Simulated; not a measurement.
# NaNiO2 (C2/m): energies of magnetic orders

One table from this session's results is given with a row withheld; the runs are named, their logs left out.

Method: DFT PBE, scalar-relativistic, plane waves, PAW.

## The starting structure

It takes space group C2/m (No. 12, monoclinic). The conventional cell has a = 5.478 Å, b = 2.858 Å, c = 5.620 Å, α = 90.00°, β = 111.35°, γ = 90.00°. Na (site symmetry 2/m) has 6 O at 2.35 to 2.39 Å as nearest neighbours. Ni (site symmetry 2/m) has 6 O at 1.91 to 2.23 Å as nearest neighbours. Around O (site symmetry m) lie 3 Ni at 1.91 to 2.23 Å and 3 Na at 2.35 to 2.39 Å.

Structure file:

```xyz
4
Lattice="2.7388 -1.4288 -0.0089 2.7388 1.4288 -0.0089 -2.0293 0.0000 5.2408" Properties=species:S:1:pos:R:3 pbc="T T T"
Na    1.7241    0.0000    2.6115
Ni    0.0000    0.0000    0.0000
O    -0.0468    0.0000    4.2139
O     3.4949    0.0000    1.0091
```

An earlier run at PBE left this cell at 10.241 Å³/atom and 0.00 GPa (14×14×6 mesh).

Set-up of the first run:

Contents of input.yaml:

```yaml
crystal:
  lattice:
    - [-2.7387518328, 1.4288347085, 0.0089000387]
    - [-2.7387518328, -1.4288347085, 0.0089000387]
    - [1.4188594104, 0.0, 10.4638981249]
  atoms:
    - { symbol: Na, position: [-0.25, -0.25, 0.25] }
    - { symbol: Ni, position: [0.0, 0.0, 0.0], spin: 3.0 }
    - { symbol: O, position: [0.1128008193, 0.1128008193, 0.4025164837] }
    - { symbol: O, position: [-0.6128008193, -0.6128008193, 0.0974835163] }
    - { symbol: Na, position: [0.25, 0.25, 0.75] }
    - { symbol: Ni, position: [0.5, 0.5, 0.5], spin: 3.0 }
    - { symbol: O, position: [0.6128008193, 0.6128008193, 0.9025164837] }
    - { symbol: O, position: [-0.1128008193, -0.1128008193, 0.5974835163] }
basis:
  ecutwfc: 420
  ecutrho_ratio: 4
kpoints:
  mp_grid: { grid: [10, 10, 4] }
hamiltonian:
  xc: pbe
scf:
  occupations: { method: gaussian, width: 0.05 }
  lower_state_search: "off"
output:
  forces: true
  stress: true
  eigenvalues: true
  populations: true
magnetization:
  spin_polarized: true
```

The run is started by

```console
$ dft run input.yaml --threads 4 --pin off --max-ram 10240MiB --backend cpu --events-out ev --progress --plain --runs-dir out
```

Among the steps run: Ferromagnetic, larger cell; Antiferromagnetic, propagation vector (0, 0, 1/2); Antiferromagnetic, propagation vector (1, 0, 0); Antiferromagnetic, propagation vector (1, 0, 1/2); Antiferromagnetic, propagation vector (1/2, 1/2, 0); Antiferromagnetic, propagation vector (1/2, 1/2, 1/2); No spin polarisation.

One of the session's tables, all rows but one given; the rest of the session is left out.

| order | above the lowest (meV/atom) | largest moment (μB) | gap on the mesh (eV) |
| --- | --- | --- | --- |
| ferromagnetic | 0.3 | 0.71 | 0.00 |
| antiferromagnetic, propagation vector (0, 0, 1/2) | 0.0 | 0.71 | 0.16 |
| antiferromagnetic, propagation vector (1, 0, 0) | 4.4 | 0.67 | 0.22 |
| antiferromagnetic, propagation vector (1, 0, 1/2) | 4.5 | 0.67 | 0.21 |
| antiferromagnetic, propagation vector (1/2, 1/2, 0) | 3.2 | 0.67 | 0.10 |
| antiferromagnetic, propagation vector (1/2, 1/2, 1/2) | ? | ? | ? |
| no spin polarisation | 46.8 | 0.00 | 0.00 |

Q: Estimate the row for antiferromagnetic, propagation vector (1/2, 1/2, 1/2) from the others.

**Answer.** above the lowest (meV/atom): 3.3; largest moment (μB): 0.67; gap on the mesh (eV): 0.19. In the column «above the lowest (meV/atom)» it lies between antiferromagnetic, propagation vector (1/2, 1/2, 0) (3.2) and antiferromagnetic, propagation vector (1, 0, 0) (4.4).

The first row is the run of the earlier session that started with parallel moments (-2115.1355 eV/atom).

To keep in mind: Only these orders were tried, at zero temperature; the one found in experiment may not be among them. Warnings in the runs' records: given moment on shells.

Wall-clock times with 4 to 8 atoms in the input, where recorded: PBE single point (11 runs), 4.4 to 37 s each; PBE cell relaxation (2 runs), 49 s to 2.1 min each. They ran on 4 threads of Arm Neoverse V1. Each time covers all that its run computed. The hosts were shared with other jobs. The program was a development build.
